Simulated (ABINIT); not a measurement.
# CaSi2 (R-3m) in ABINIT: single point with PBEsol

Aim: the single point of CaSi2 with PBEsol.

All numbers are computed with ABINIT 10.8.3 (patched build); they aren't measurements. Logs are shortened: lines on timing, memory, paths and dates and some standing lists are left out, and cuts for length are marked. The log counts tension as positive stress, the text compression.

### 1 The structure

It takes space group R-3m (No. 166, trigonal). Conventional cell: a = 3.838 Å, b = 3.838 Å, c = 15.836 Å, α = 90.00°, β = 90.00°, γ = 120.00°. Around Ca (site symmetry -3m) lie 8 Si at 3.10 to 3.12 Å. Around Si (site symmetry 3m) lie 3 Si at 2.41 Å.

The cell is a database's computed one.

### 2 Single point, PBEsol

run.abi

```
# Pseudopotentials
pp_dirpath "./"
pseudos "Ca.upf, Si.upf"

# Structure
acell 10.8183235743 10.8183235743 10.8183235743
rprim
     0.3352304505     0.1935453908     0.9220416079
    -0.3352304505     0.1935453908     0.9220416079
     0.0000000000    -0.3870907816     0.9220416079
ntypat 2
znucl 20 14
natom 3
typat 1 2 2
xred
     0.0000000000     0.0000000000     0.0000000000
     0.1968395500     0.1968395500     0.1968395500
     0.8031604500     0.8031604500     0.8031604500

# Plane-wave basis
ecut 28.0

# k points
kptopt 1
ngkpt 6 6 6
nshiftk 1
shiftk 0.0 0.0 0.0

# Exchange and correlation
ixc -116133

# Bands and occupations
nband 13
occopt 3
tsmear 0.05 eV

# SCF cycle
nstep 100
tolvrs 1.0e-10

# Output
iomode 3
prtwf 0
prteig 0
prtebands 0
prtden 1
prtvha 1
prtvclmb 1
prtpot 1
prtelf 1
```

Potentials or basis: PseudoDojo NC SR PBEsol v0.4.1 standard.

The run is started by

```
$ abinit run.abi > log 2>&1
```

run.abo:

```text
.Version 10.8.3 of ABINIT
 Symmetries : space group R-3 m (#166); Bravais hR (rhombohedral)
================================================================================
 Values of the parameters that define the memory need of the present run
     intxc =       0    ionmov =       0      iscf =       7    lmnmax =       6
     lnmax =       6     mgfft =      54  mpssoang =       3    mqgrid =    3001
     natom =       3  nloc_mem =       1    nspden =       1   nspinor =       1
    nsppol =       1      nsym =      12    n1xccc =    2501    ntypat =       2
    occopt =       3   xclevel =       2
       mpw =        3231          nfft =      157464          nkpt =          32
================================================================================
================================================================================

--------------------------------------------------------------------------------
------------- Echo of variables that govern the present computation ------------
--------------------------------------------------------------------------------
 -outvars: echo values of preprocessed input variables --------
            acell      1.0818323574E+01  1.0818323574E+01  1.0818323574E+01 Bohr
              amu      4.00780000E+01  2.80855000E+01
             ecut      2.80000000E+01 Hartree
              ixc     -116133
         kptrlatt        6    0    0      0    6    0      0    0    6
          kptrlen      4.35195778E+01
            natom           3
            nband          13
            ngfft          54      54      54
             nkpt          32
            nstep         100
             nsym          12
           ntypat           2
           occopt           3
        prtebands           0
           prteig           0
           prtelf           1
           prtpot           1
         prtvclmb           1
           prtvha           1
            prtwf           0
            rprim      3.3523045050E-01  1.9354539080E-01  9.2204160790E-01
                      -3.3523045050E-01  1.9354539080E-01  9.2204160790E-01
                       0.0000000000E+00 -3.8709078160E-01  9.2204160790E-01
          spgroup         166
           tolvrs      1.00000000E-10
           tsmear      1.83746611E-03 Hartree
            typat      1  2  2
           xangst      0.0000000000E+00  0.0000000000E+00  0.0000000000E+00
                       2.4822405805E-17  8.6525544389E-17  3.1170605399E+00
                       2.4151048510E-16  8.9725872587E-17  1.2718479319E+01
            xcart      0.0000000000E+00  0.0000000000E+00  0.0000000000E+00
                       4.6907548758E-17  1.6350958179E-16  5.8903907383E+00
                       4.5638867337E-16  1.6955732560E-16  2.4034442651E+01
             xred      0.0000000000E+00  0.0000000000E+00  0.0000000000E+00
                       1.9683955000E-01  1.9683955000E-01  1.9683955000E-01
                       8.0316045000E-01  8.0316045000E-01  8.0316045000E-01
            znucl       20.00000   14.00000

================================================================================

 chkinp: Checking input parameters for consistency.

================================================================================
== DATASET  1 ==================================================================

--- !DatasetInfo
iteration_state: {dtset: 1, }
dimensions: {natom: 3, nkpt: 32, mband: 13, nsppol: 1, nspinor: 1, nspden: 1, mpw: 3231, }
cutoff_energies: {ecut:  28.0, pawecutdg:  -1.0, }
electrons: {nelect:   1.80000000E+01, charge:   0.00000000E+00, occopt:   3.00000000E+00, tsmear:   1.83746611E-03, }
meta: {optdriver: 0, ionmov: 0, optcell: 0, iscf: 7, paral_kgb: 0, }
...

 Real(R)+Recip(G) space primitive vectors, cartesian coordinates (Bohr,Bohr^-1):
 R(1)=  3.6266315  2.0938367  9.9749445  G(1)=  0.1378690  0.0795987  0.0334171
 R(2)= -3.6266315  2.0938367  9.9749445  G(2)= -0.1378690  0.0795987  0.0334171
 R(3)=  0.0000000 -4.1876733  9.9749445  G(3)=  0.0000000 -0.1591974  0.0334171
 Unit cell volume ucvol=  4.5447287E+02 bohr^3
 Angles (23,13,12)=  3.91731042E+01  3.91731042E+01  3.91731043E+01 degrees

 getcut: wavevector=  0.0000  0.0000  0.0000  ngfft=  54  54  54
         ecut(hartree)=     28.000   => boxcut(ratio)=   2.09553

--- Pseudopotential description ------------------------------------------------
- pspini: atom type   1  psp file is ./Ca.upf
12 -116133 2 -1 1746                          pspcod,pspxc,lmax,lloc,mmax
     nproj     2     2     2

- pspini: atom type   2  psp file is ./Si.upf
12 -116133 2 -1 1510                          pspcod,pspxc,lmax,lloc,mmax
     nproj     2     2     2

   5.07426898E+02                                ecore*ucvol(ha*bohr**3)
--------------------------------------------------------------------------------

================================================================================

--- !BeginCycle
iteration_state: {dtset: 1, }
solver: {iscf: 7, nstep: 100, nline: 4, wfoptalg: 0, }
tolerances: {tolvrs: 1.00E-10, }
...

     iter   Etot(hartree)      deltaE(h)  residm     vres2
 ETOT  1  -47.120709832540    -4.712E+01 3.806E-02 1.716E+02
 ETOT  2  -47.149588283667    -2.888E-02 1.500E-02 2.066E+01
 ETOT  3  -47.150352374281    -7.641E-04 2.970E-03 1.580E+00
 ETOT  4  -47.150414485588    -6.211E-05 4.410E-03 2.146E-02
 ETOT  5  -47.150416225043    -1.739E-06 1.271E-03 2.132E-03
 ETOT  6  -47.150416386570    -1.615E-07 2.213E-03 1.851E-05
 ETOT  7  -47.150416391986    -5.416E-09 6.436E-04 1.376E-06
 ETOT  8  -47.150416392564    -5.774E-10 3.872E-04 5.396E-08
 ETOT  9  -47.150416392627    -6.342E-11 3.236E-04 1.590E-09
 ETOT 10  -47.150416392637    -9.301E-12 2.883E-04 8.738E-10
 ETOT 11  -47.150416392638    -1.066E-12 1.754E-04 1.106E-11

 At SCF step   11       vres2   =  1.11E-11 < tolvrs=  1.00E-10 =>converged.

 Compute ELF
--------------------------------------------------------------------------------

 Compute kinetic energy density

 Compute gradient of the electron density
 Electron Localization Function (ELF) [min:0;max:1]
)     Maximum=    9.4018E-01  at reduced coord.    0.7222    0.7407    0.7407
)     Minimum=    3.0917E-06  at reduced coord.    0.2037    0.2037    0.1852
   Integrated=    1.8619E+02

--------------------------------------------------------------------------------
 End of ELF section

 Cartesian components of stress tensor (hartree/bohr^3)
  sigma(1 1)=  5.47078364E-05  sigma(3 2)=  0.00000000E+00
  sigma(2 2)=  5.47078374E-05  sigma(3 1)=  0.00000000E+00
  sigma(3 3)=  7.51397070E-05  sigma(2 1)=  0.00000000E+00

--- !ResultsGS
iteration_state: {dtset: 1, }
comment   : Summary of ground state results
lattice_vectors:
- [  3.6266315,   2.0938367,   9.9749445, ]
- [ -3.6266315,   2.0938367,   9.9749445, ]
- [  0.0000000,  -4.1876733,   9.9749445, ]
lattice_lengths: [  10.81832,   10.81832,   10.81832, ]
lattice_angles: [ 39.173,  39.173,  39.173, ] # degrees, (23, 13, 12)
lattice_volume:   4.5447287E+02
convergence: {deltae: -1.066E-12, res2:  1.106E-11, residm:  1.754E-04, diffor: null, }
etotal    :  -4.71504164E+01
entropy   :   0.00000000E+00
fermie    :   2.06433884E-01
cartesian_stress_tensor: # hartree/bohr^3
- [  5.47078364E-05,   0.00000000E+00,   0.00000000E+00, ]
- [  0.00000000E+00,   5.47078374E-05,   0.00000000E+00, ]
- [  0.00000000E+00,   0.00000000E+00,   7.51397070E-05, ]
pressure_GPa:  -1.8099E+00
xred      :
- [  0.0000E+00,   0.0000E+00,   0.0000E+00, Ca]
- [  1.9684E-01,   1.9684E-01,   1.9684E-01, Si]
- [  8.0316E-01,   8.0316E-01,   8.0316E-01, Si]
cartesian_forces: # hartree/bohr
- [ -0.00000000E+00,  -0.00000000E+00,  -0.00000000E+00, ]
- [ -1.99984000E-20,   1.33617478E-20,   2.01987399E-04, ]
- [  1.99984000E-20,  -1.33617478E-20,  -2.01987399E-04, ]
force_length_stats: {min:   0.00000000E+00, max:   2.01987399E-04, mean:   1.34658266E-04, }
...

 Integrated electronic density in atomic spheres:
 ------------------------------------------------
 Atom  Sphere_radius  Integrated_density
    1        2.00000          7.61268946
    2        2.00000          1.72537240
    3        2.00000          1.72537240
================================================================================

 ----iterations are completed or convergence reached----

 Mean square residual over all n,k,spin=   32.997E-07; max=  17.538E-05
 reduced coordinates (array xred) for    3 atoms
       0.000000000000      0.000000000000      0.000000000000
       0.196839550000      0.196839550000      0.196839550000
       0.803160450000      0.803160450000      0.803160450000
 rms dE/dt=  1.6451E-03; max dE/dt=  2.0148E-03; dE/dt below (all hartree)
    1       0.000000000000      0.000000000000      0.000000000000
    2      -0.002014813089     -0.002014813089     -0.002014813089
    3       0.002014813089      0.002014813089      0.002014813089

 cartesian coordinates (angstrom) at end:
    1      0.00000000000000     0.00000000000000     0.00000000000000
    2      0.00000000000000     0.00000000000000     3.11706053988219
    3      0.00000000000000     0.00000000000000    12.71847931926800

 cartesian forces (hartree/bohr) at end:
    1     -0.00000000000000    -0.00000000000000    -0.00000000000000
    2     -0.00000000000000     0.00000000000000     0.00020198739918
    3      0.00000000000000    -0.00000000000000    -0.00020198739918
 frms,max,avg= 9.5217773E-05 2.0198740E-04   0.000E+00  0.000E+00  0.000E+00 h/b

 cartesian forces (eV/Angstrom) at end:
    1     -0.00000000000000    -0.00000000000000    -0.00000000000000
    2     -0.00000000000000     0.00000000000000     0.01038660967706
    3      0.00000000000000    -0.00000000000000    -0.01038660967706
 frms,max,avg= 4.8962948E-03 1.0386610E-02   0.000E+00  0.000E+00  0.000E+00 e/A
 length scales= 10.818323574300 10.818323574300 10.818323574300 bohr
              =  5.724810291810  5.724810291810  5.724810291810 angstroms
 Fermi (or HOMO) energy (hartree) =   0.20643   Average Vxc (hartree)=  -0.34650
 Eigenvalues (hartree) for nkpt=  32  k points:
 kpt#   1, nband= 13, wtk=  0.00463, kpt=  0.0000  0.0000  0.0000 (reduced coord)
  -1.29513   -0.60141   -0.59916   -0.59916   -0.20558    0.04943    0.11822    0.17023
   0.17023    0.27617    0.31375    0.31382    0.31388
      occupation numbers for kpt#   1
   2.00000    2.00000    2.00000    2.00000    2.00000    2.00000    2.00000    2.00000
   2.00000    0.00000    0.00000    0.00000    0.00000
 prteigrs : prtvol=0 or 1, do not print more k-points.

--- !EnergyTerms
iteration_state     : {dtset: 1, }
comment             : Components of total free energy in Hartree
kinetic             :  1.63526827335281E+01
hartree             :  9.99368478680043E+00
xc                  : -1.03527931582352E+01
Ewald energy        : -3.22841629339275E+01
psp_core            :  1.11651746243690E+00
local_psp           : -3.63889266622964E+01
non_local_psp       :  4.41294351832907E+00
internal            : -4.71500542533646E+01
'-kT*entropy'       : -3.62139273087248E-04
total_energy        : -4.71504163926377E+01
total_energy_eV     : -1.28302819211890E+03
band_energy         : -5.79856550517985E+00
...

 Cartesian components of stress tensor (hartree/bohr^3)
  sigma(1 1)=  5.47078364E-05  sigma(3 2)=  0.00000000E+00
  sigma(2 2)=  5.47078374E-05  sigma(3 1)=  0.00000000E+00
  sigma(3 3)=  7.51397070E-05  sigma(2 1)=  0.00000000E+00

-Cartesian components of stress tensor (GPa)         [Pressure= -1.8099E+00 GPa]
- sigma(1 1)=  1.60956012E+00  sigma(3 2)=  0.00000000E+00
- sigma(2 2)=  1.60956014E+00  sigma(3 1)=  0.00000000E+00
- sigma(3 3)=  2.21068650E+00  sigma(2 1)=  0.00000000E+00

== END DATASET(S) ==============================================================
================================================================================

 -outvars: echo values of variables after computation  --------
            acell      1.0818323574E+01  1.0818323574E+01  1.0818323574E+01 Bohr
           etotal     -4.7150416393E+01
            fcart     -0.0000000000E+00 -0.0000000000E+00 -0.0000000000E+00
                      -1.9998400033E-20  1.3361747809E-20  2.0198739918E-04
                       1.9998400033E-20 -1.3361747809E-20 -2.0198739918E-04
            rprim      3.3523045050E-01  1.9354539080E-01  9.2204160790E-01
                      -3.3523045050E-01  1.9354539080E-01  9.2204160790E-01
                       0.0000000000E+00 -3.8709078160E-01  9.2204160790E-01
           strten      5.4707836401E-05  5.4707837355E-05  7.5139707044E-05
                       0.0000000000E+00  0.0000000000E+00  0.0000000000E+00
           xangst      0.0000000000E+00  0.0000000000E+00  0.0000000000E+00
                       2.4822405805E-17  8.6525544389E-17  3.1170605399E+00
                       2.4151048510E-16  8.9725872587E-17  1.2718479319E+01
             xred      0.0000000000E+00  0.0000000000E+00  0.0000000000E+00
                       1.9683955000E-01  1.9683955000E-01  1.9683955000E-01
                       8.0316045000E-01  8.0316045000E-01  8.0316045000E-01
 Calculation completed.
```

Wall time 64 s (1 thread of Arm Neoverse V2, shared host); peak memory 0.12 GiB.

What came out:

* Free energy: -1283.0282 eV
* Pressure: -1.8 GPa
* Largest force: 0.010 eV/Å
* Band gap on the k mesh: none (metal or under the smearing width)
* Valence electrons inside the program's atomic spheres: Ca 7.61; Si 1.73

Forces on the atoms (eV/Å):
```
Ca   0.000  0.000  0.000
Si   0.000  0.000  0.010
Si   0.000  0.000 -0.010
```

Caveat: the cutoff is short for stress, so the pressure is rough.
